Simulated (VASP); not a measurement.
# HgS (P3_221) in VASP: single point with PBE

Aim: the single point of HgS with PBE.

Program: VASP 6.6.1. These are calculated values, not measurements. Logs are shortened: lines on timing, memory, paths and dates and some standing lists are left out, and cuts for length are marked.

**1. The cell of the first run**

Symmetry: P3_221, No. 154, trigonal system. Conventional cell: a = 4.463 Å, b = 4.463 Å, c = 9.763 Å, α = 90.00°, β = 90.00°, γ = 120.00°. Within 3.1 Å of Hg (site symmetry 2) lie 2 S at 2.37 Å. Within 3.1 Å of S (site symmetry 2) lie 2 Hg at 2.37 Å.

**2. Single point, PBE**

Input file INCAR:

```
SYSTEM = HgS
ALGO = Normal ; EDIFF = 1E-6
ENCUT = 500 ; GGA = PE
GGA_COMPAT = .FALSE. ; ISIF = 2
ISMEAR = 0 ; LASPH = .TRUE.
LCHARG = .TRUE. ; LELF = .TRUE.
LREAL = .FALSE. ; LUSENCCL = .FALSE.
LVHAR = .TRUE. ; LWAVE = .FALSE.
NBANDS = 36 ; NELM = 120
PREC = Accurate ; SIGMA = 0.01
```

Input file KPOINTS:

```
k-points
0
G
  6 6 2
  0 0 0
```

Input file POSCAR:

```
HgS
1.0
    4.4632138092      0.0000000000      0.0000000000
   -2.2316069046      3.8652565413      0.0000000000
    0.0000000000      0.0000000000      9.7634946772
Hg S
3 3
Direct
    0.2299642412      0.0000000000      0.6666666667
    0.7700357588      0.7700357588      0.0000000000
    0.0000000000      0.2299642412      0.3333333333
    0.5532040251      0.0000000000      0.1666666667
    0.4467959749      0.4467959749      0.5000000000
    0.0000000000      0.5532040251      0.8333333333
```

Potentials or basis: VASP PAW PBE potentials, release 64 (Hg, S).

Launch:

```sh
$ cat potpaw_PBE.64/Hg/POTCAR potpaw_PBE.64/S/POTCAR > POTCAR
$ mpirun -np 1 vasp_std > vasp.out
```

OUTCAR:

```text
SYSTEM = HgS
   EDIFF = 1E-6
   ENCUT = 500
   GGA = PE
   ISIF = 2
   ISMEAR = 0
   LASPH = .TRUE.
   LREAL = .FALSE.
   NELM = 120
   PREC = Accurate

 ion  position               nearest neighbor table
   1  0.230  0.000  0.667-   6 2.37   5 2.37   2 3.71   3 3.71
   2  0.770  0.770  0.000-   6 2.37   4 2.37   1 3.71   3 3.71
   3  0.000  0.230  0.333-   4 2.37   5 2.37   2 3.71   1 3.71
   4  0.553  0.000  0.167-   3 2.37   2 2.37
   5  0.447  0.447  0.500-   3 2.37   1 2.37
   6  0.000  0.553  0.833-   1 2.37   2 2.37

  LATTYP: Found a hexagonal cell.
 ALAT       =     4.4632138092
 C/A-ratio  =     2.1875480527

  Lattice vectors:

 A1 = (   4.4632138092,   0.0000000000,   0.0000000000)
 A2 = (  -2.2316069046,   3.8652565413,   0.0000000000)
 A3 = (   0.0000000000,   0.0000000000,   9.7634946772)

Analysis of symmetry for initial positions (statically):
=====================================================================
 Subroutine PRICEL returns:
 Original cell was already a primitive cell.

 Routine SETGRP: Setting up the symmetry group for a
 hexagonal supercell.

 Subroutine GETGRP returns: Found  6 space group operations
 (whereof  2 operations were pure point group operations)
 out of a pool of 24 trial point group operations.

The static configuration has the point symmetry C_2 .
 The point group associated with its full space group is D_3 .

Analysis of symmetry for dynamics (positions and initial velocities):
=====================================================================
 Subroutine PRICEL returns:
 Original cell was already a primitive cell.

 Routine SETGRP: Setting up the symmetry group for a
 hexagonal supercell.

 Subroutine GETGRP returns: Found  6 space group operations
 (whereof  2 operations were pure point group operations)
 out of a pool of 24 trial point group operations.

The dynamic configuration has the point symmetry C_2 .
 The point group associated with its full space group is D_3 .

 Subroutine INISYM returns: Found  6 space group operations
 (whereof  2 operations are pure point group operations),
 and found     1 'primitive' translations

----------------------------------------------------------------------------------------

                                     Primitive cell

  volume of cell :     168.4346

  direct lattice vectors                    reciprocal lattice vectors
     4.463213809  0.000000000  0.000000000     0.224053797  0.129357520 -0.000000000
    -2.231606905  3.865256541  0.000000000     0.000000000  0.258715040  0.000000000
     0.000000000  0.000000000  9.763494677     0.000000000 -0.000000000  0.102422343

  length of vectors
     4.463213809  4.463213809  9.763494677     0.258715040  0.258715040  0.102422343

  position of ions in fractional coordinates (direct lattice)
     0.229964241  0.000000000  0.666666667
     0.770035759  0.770035759  0.000000000
     0.000000000  0.229964241  0.333333333
     0.553204025  0.000000000  0.166666667
     0.446795975  0.446795975  0.500000000
     0.000000000  0.553204025  0.833333333

  ion indices of the primitive-cell ions
   primitive index   ion index
                 1           1
                 2           2
                 3           3
                 4           4
                 5           5
                 6           6

----------------------------------------------------------------------------------------

 KPOINTS: k-points

Automatic generation of k-mesh.
 Grid dimensions read from file:
 generate k-points for:    6    6    2

 Generating k-lattice:

  Cartesian coordinates                     Fractional coordinates (reciprocal lattice)
     0.037342299  0.021559587 -0.000000000     0.166666667  0.000000000  0.000000000
     0.000000000  0.043119173  0.000000000     0.000000000  0.166666667  0.000000000
     0.000000000 -0.000000000  0.051211171     0.000000000  0.000000000  0.500000000

  Length of vectors
     0.043119173  0.043119173  0.051211171

  Shift w.r.t. Gamma in fractional coordinates (k-lattice)
     0.000000000  0.000000000  0.000000000

 Subroutine IBZKPT returns following result:
 ===========================================

 Found     14 irreducible k-points:

 Following reciprocal coordinates:
            Coordinates               Weight
  0.000000  0.000000  0.000000      1.000000
  0.166667  0.000000  0.000000      6.000000
  0.333333  0.000000  0.000000      6.000000
  0.500000  0.000000  0.000000      3.000000
  0.166667  0.166667  0.000000      6.000000
  0.333333  0.166667  0.000000     12.000000
  0.333333  0.333333  0.000000      2.000000
  0.000000  0.000000  0.500000      1.000000
  0.166667  0.000000  0.500000      6.000000
  0.333333  0.000000  0.500000      6.000000
  0.500000  0.000000  0.500000      3.000000
  0.166667  0.166667  0.500000      6.000000
  0.333333  0.166667  0.500000     12.000000
  0.333333  0.333333  0.500000      2.000000
   k-points           NKPTS =     14   k-points in BZ     NKDIM =     14   number of bands    NBANDS=     36
   number of dos      NEDOS =    301   number of ions     NIONS =      6
   total plane-waves  NPLWV =  93312
   dimension x,y,z NGX =    36 NGY =   36 NGZ =   72
   dimension x,y,z NGXF=    72 NGYF=   72 NGZF=  144
   ions per type =               3   3
   NGX,Y,Z   is equivalent  to a cutoff of  13.41, 13.41, 12.26 a.u.
   NGXF,Y,Z  is equivalent  to a cutoff of  26.82, 26.82, 24.52 a.u.
 SYSTEM =  HgS
   PREC   = accura    normal or accurate (medium, high low for compatibility)
   ISTART =      0    job   : 0-new  1-cont  2-samecut
   ICHARG =      2    charge: 1-file 2-atom 10-const
   ISPIN  =      1    spin polarized calculation?
   LNONCOLLINEAR =      F non collinear calculations
   LSORBIT =      F    spin-orbit coupling
   LASPH  =      T    aspherical Exc in radial PAW
   ENCUT  =  500.0 eV  36.75 Ry    6.06 a.u.   8.14  8.14 17.80*2*pi/ulx,y,z
   NELM   =    120;   NELMIN=  2; NELMDL= -5     # of ELM steps
   EDIFF  = 0.1E-05   stopping-criterion for ELM
   LREAL  =      F    real-space projection
   EDIFFG = 0.1E-04   stopping-criterion for IOM
   NSW    =      0    number of steps for IOM
   IBRION =     -1    ionic relax: 0-MD 1-quasi-New 2-CG
   NFREE  =      0    steps in history (QN), initial steepest desc. (CG)
   ISIF   =      2    stress and relaxation
   ISYM   =      2    0-nonsym 1-usesym 2-fastsym
   POTIM  = 0.5000    time-step for ionic-motion
   TEBEG  =    0.0;   TEEND  =   0.0 temperature during run
   PSTRESS=    0.0 pullay stress
   NELECT =      54.0000    total number of electrons
   NUPDOWN=      -1.0000    fix difference up-down
   EMIN   =  10.00;   EMAX   =-10.00  energy-range for DOS
   EFERMI =   0.00;   METHOD = LEGACY
   ISMEAR =     0;   SIGMA  =   0.01  broadening in eV -4-tet -1-fermi 0-gaus
   EFERMI_NEDOS =   21; number of points for ismear=-14 and -15
   IALGO  =     38    algorithm
   IMIX   =      4    mixing-type and parameters
     AMIX     =   0.40;   BMIX     =  1.00
     AMIX_MAG =   1.60;   BMIX_MAG =  1.00
  volume/ion in A,a.u.               =      28.07       189.44
  Fermi-wavevector in a.u.,A,eV,Ry     =   1.120458  2.117359 17.081115  1.255427
  Thomas-Fermi vector in A             =   2.257105
   LORBIT       =      0    0 simple, 1 ext, 2 COOP (PROOUT), +10 PAW based schemes
   GGA     = PE    functional components
   LHFCALC =     F    Hartree Fock is set to
   AEXX    =    0.0000 exact exchange contribution
   IVDW    =     0    specifies the selected vdW correction
   LEPSILON=     F    determine dielectric tensor
   LRPA    =     F    only Hartree local field effects (RPA)
 non-spin polarized calculation
 Gauss-broadening in eV      SIGMA  =   0.01
  energy-cutoff  :      500.00
  volume of cell :      168.43
 maximum number of plane-waves:      4288
 NGX is ok and might be reduce to    36
   NGX = 17   NGY = 17   NGZ = 35

 number of electron      53.9999996 magnetization

 Free energy of the ion-electron system (eV)
  ---------------------------------------------------
  ext. energy  EPLUGINS =         0.00000000
  ---------------------------------------------------
  free energy    TOTEN  =       -13.67732882 eV

  energy without entropy =      -13.67732882  energy(sigma->0) =      -13.67732882

 E-fermi :   0.8078     XC(G=0):  -8.8400

 val. band max:        0.7267379001   @ k =   0.0000   0.0000   0.5000
 cond. band min:       2.5864201621   @ k =   0.0000   0.0000   0.0000
 fundamental gap:      1.8596822620
 Fermi energy:         0.8078255067

 k-point     1 :       0.0000    0.0000    0.0000
  band No.  band energies     occupation
      1     -11.8988      2.00000
      2     -11.0350      2.00000
      3     -11.0350      2.00000
      4      -6.1290      2.00000
      5      -6.1290      2.00000
      6      -5.6310      2.00000
[... 28 lines left out ...]
     35       7.2739      0.00000
     36       8.0555      0.00000

 k-point     2 :       0.1667    0.0000    0.0000
  band No.  band energies     occupation
      1     -11.8256      2.00000
      2     -11.0339      2.00000
      3     -11.0094      2.00000
      4      -6.1544      2.00000
      5      -6.1346      2.00000
      6      -5.5956      2.00000
[... 28 lines left out ...]
     35       7.2576      0.00000
     36       7.6194      0.00000

 k-point     3 :       0.3333    0.0000    0.0000
  band No.  band energies     occupation
      1     -11.6671      2.00000
      2     -11.0388      2.00000
      3     -10.9565      2.00000
      4      -6.1678      2.00000
      5      -6.1226      2.00000
      6      -5.5891      2.00000
[... 28 lines left out ...]
     35       7.3799      0.00000
     36       7.7057      0.00000
[... 352 lines left out ...]
 k-point    13 :       0.3333    0.1667    0.5000
  band No.  band energies     occupation
      1     -11.4351      2.00000
      2     -11.3703      2.00000
      3     -10.7370      2.00000
      4      -6.5634      2.00000
      5      -5.6556      2.00000
      6      -5.6128      2.00000
[... 28 lines left out ...]
     35       7.2711      0.00000
     36       7.7326      0.00000

 k-point    14 :       0.3333    0.3333    0.5000
  band No.  band energies     occupation
      1     -11.3693      2.00000
      2     -11.3693      2.00000
      3     -10.7539      2.00000
      4      -6.5516      2.00000
      5      -5.6102      2.00000
      6      -5.6102      2.00000
[... 28 lines left out ...]
     35       7.4531      0.00000
     36       7.4531      0.00000

------------------------ aborting loop because EDIFF is reached ----------------------------------------

  FORCE on cell =-STRESS in cart. coord.  units (eV):
  Direction    XX          YY          ZZ          XY          YZ          ZX
  --------------------------------------------------------------------------------------
  -------------------------------------------------------------------------------------
  Total        0.3013152      0.3013152      0.5060368      0.0000000      0.0000000      0.0000000
  in kB        2.8661591      2.8661591      4.8135042      0.0000000      0.0000000      0.0000000
  external PRESSURE =       3.5152741 kB  Pullay stress =       0.0000000 kB

 VOLUME and BASIS-vectors are now :
 -----------------------------------------------------------------------------
  energy-cutoff  :      500.00
  volume of cell :      168.43
      direct lattice vectors                 reciprocal lattice vectors
     4.463213809  0.000000000  0.000000000     0.224053797  0.129357520 -0.000000000
    -2.231606905  3.865256541  0.000000000     0.000000000  0.258715040  0.000000000
     0.000000000  0.000000000  9.763494677     0.000000000 -0.000000000  0.102422343

 POSITION                                       TOTAL-FORCE (eV/Angst)
 -----------------------------------------------------------------------------------
      1.02638      0.00000      6.50900         0.010018     -0.000000      0.000000
      1.71842      2.97639      0.00000        -0.005009     -0.008676      0.000000
     -0.51319      0.88887      3.25450        -0.005009      0.008676     -0.000000
      2.46907      0.00000      1.62725        -0.086021      0.000000     -0.000000
      0.99707      1.72698      4.88175         0.043010      0.074496      0.000000
     -1.23453      2.13828      8.13625         0.043010     -0.074496      0.000000
 -----------------------------------------------------------------------------------
    total drift:                               -0.000000      0.000000      0.000000

  FREE ENERGIE OF THE ION-ELECTRON SYSTEM (eV)
  ---------------------------------------------------
  free  energy   TOTEN  =       -13.6773288193 eV

  energy  without entropy=      -13.6773288193  energy(sigma->0) =      -13.67732882
```

Run time: 60 s. Hardware: 1 × NVIDIA H100 80GB with 1 thread of AMD EPYC 7R13 (Zen 3), shared host; peak memory 1.4 GiB.

What came out:

```yaml
Free_energy: -13.6773 eV
Pressure: 0.4 GPa
Largest_force: 0.086 eV/Å
Band_gap_on_the_k_mesh: 1.86 eV (least direct gap 1.89 eV)
```

Forces on the atoms (eV/Å):
```
Hg   0.010  0.000  0.000
Hg  -0.005 -0.009  0.000
Hg  -0.005  0.009  0.000
S   -0.086  0.000  0.000
S    0.043  0.074  0.000
S    0.043 -0.074  0.000
```

Caveat: spin-orbit coupling is left out, which moves the levels of the heavy elements.
